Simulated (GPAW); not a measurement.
## TePb: equation of state with LDA

TePb:

```xyz
2
Lattice="4.0023 0.0000 0.0000 0.0000 4.0023 0.0000 0.0000 0.0000 4.0023" Properties=species:S:1:pos:R:3 pbc="T T T"
Pb    0.0000    0.0000    0.0000
Te    2.0011    2.0011    2.0011
```

Measurements of this composition are mostly on another form, of space group No. 225.

| Quantity | Value |
| --- | --- |
| Program | GPAW 26.7.0 |
| Task | equation of state |
| Functional | LDA |
| Potentials or basis | the program's PAW data sets (release 1.2.1) made for this functional, other valence |
| Cutoff | 600 eV |
| Basis | pw |
| k mesh | 6 × 6 × 6 |
| Occupations | fermi-dirac, width 0.05 eV |
| Spin | no spin polarisation |
| Maxiter | 150 |
| Eos scales | [0.94, 0.96, 0.98, 1.0, 1.02, 1.04, 1.06] |
| Data set | Te 16 |

```
Equilibrium volume : 28.64 Å³/atom (rough: see the caveat)
Bulk modulus       : 52 GPa (rough)
```

Energy against volume, from the lowest point:
| volume (Å³/atom) | energy (meV/atom) |
| --- | --- |
| 30.132 | 0.00 |
| 30.773 | 11.28 |
| 31.414 | 25.67 |
| 32.055 | 43.09 |
| 32.696 | 62.89 |
| 33.337 | 84.92 |
| 33.978 | 109.09 |

It took 120 s on 1 thread of Arm Neoverse V1 (shared host), peak memory 0.25 GiB.

Caveat: the minimum lies near or beyond the end of the volumes run. The run has no spin-orbit coupling, so splittings on Pb, Te are missing.
